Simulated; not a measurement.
**Sb: equation of state with HSE06**

Sb:

```xyz
1
Lattice="3.1600 0.0000 0.0000 0.0000 3.1600 0.0000 0.0000 0.0000 3.1600" Properties=species:S:1:pos:R:3 pbc="T T T"
Sb    0.0000    0.0000    0.0000
```

This isn't the form of Sb at room conditions, which is rhombohedral.

```json
{
 "Program": "unnamed code",
 "Task": "equation of state",
 "Functional": "HSE06",
 "Potentials or basis": "built-in PAW",
 "Cutoff": "420 eV",
 "Density cutoff": "1680 eV",
 "k mesh": "6 × 6 × 6",
 "Occupations": "fermi-dirac, width 0.05 eV",
 "Spin": "no spin polarisation"
}
```

The equilibrium volume is 28.23 Å³/atom (rough: see the caveat) and the bulk modulus is 16.1 GPa (rough).

Energy against volume, from the lowest point:
```
volume (Å³/atom)  energy (meV/atom)
          29.661               0.00
          30.292               5.93
          30.923              14.25
          31.554              25.56
          32.186              40.08
          32.817              57.73
          33.448              78.27
```

All runs of the series together: 110 s on 2 threads of AMD EPYC 7R13 Processor (Zen 3), on a shared host.

Caveat: the fit is doubtful: noisy points or a state that changes with volume; the minimum lies near or beyond the end of the volumes run; the PAW data sets were made with another functional, which shifts forces and pressure a little. Spin-orbit coupling is left out, which matters for the levels of Sb.
